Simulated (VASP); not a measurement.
Here is a VASP 6.6.1 calculation.

Contents of INCAR:

```
PREC = Accurate
ENCUT = 520
EDIFF = 1E-6
ISMEAR = 0
SIGMA = 0.02
LREAL = False
LASPH = True
NELM = 60
ALGO = Normal
ISIF = 2
LWAVE = False
LCHARG = False
METAGGA = R2SCAN
LMIXTAU = True
NBANDS = 11
```

Contents of KPOINTS:

```
regular mesh
0
Gamma
  8 8 8
```

POSCAR

```
AlAs
1.0
    0.0000000000      2.8304000000      2.8304000000
    2.8304000000      0.0000000000      2.8304000000
    2.8304000000      2.8304000000      0.0000000000
As Al
1 1
Direct
    0.7500000000      0.7500000000      0.7500000000
    0.0000000000      0.0000000000      0.0000000000
```

The input KPOINTS_OPT:

```
path GXWKGLUWLK,UX
10
line-mode
reciprocal
 0.0000000000  0.0000000000  0.0000000000  G
 0.5000000000  0.0000000000  0.5000000000  X

 0.5000000000  0.0000000000  0.5000000000  X
 0.5000000000  0.2500000000  0.7500000000  W

 0.5000000000  0.2500000000  0.7500000000  W
 0.3750000000  0.3750000000  0.7500000000  K

 0.3750000000  0.3750000000  0.7500000000  K
 0.0000000000  0.0000000000  0.0000000000  G

 0.0000000000  0.0000000000  0.0000000000  G
 0.5000000000  0.5000000000  0.5000000000  L

 0.5000000000  0.5000000000  0.5000000000  L
 0.6250000000  0.2500000000  0.6250000000  U

 0.6250000000  0.2500000000  0.6250000000  U
 0.5000000000  0.2500000000  0.7500000000  W

 0.5000000000  0.2500000000  0.7500000000  W
 0.5000000000  0.5000000000  0.5000000000  L

 0.5000000000  0.5000000000  0.5000000000  L
 0.3750000000  0.3750000000  0.7500000000  K

 0.6250000000  0.2500000000  0.6250000000  U
 0.5000000000  0.0000000000  0.5000000000  X
```

Potentials or basis: VASP PAW PBE potentials, release 64 (As, Al).

Launch:

```bash
$ cat potpaw_PBE.64/As/POTCAR potpaw_PBE.64/Al/POTCAR > POTCAR
$ mpirun -np 1 vasp_std > vasp.out
```

(1) Estimate the band gap along the path.

(2) Predict the band gap on the k mesh.

(3) Estimate the pressure.

Results:

(1) 1.79 eV, indirect (least direct gap 2.71 eV).

(2) 1.79 eV, indirect (least direct gap 2.71 eV).

(3) 0.7 GPa.

Caveat: the PAW data sets were made with another functional, which shifts forces and pressure a little.

Cost: the r2SCAN band structure behind this (2 atoms in its input) needed 1.9 min (wall time) on one MPI rank of AMD EPYC 9R45 (Zen 5). The host was shared with other jobs.
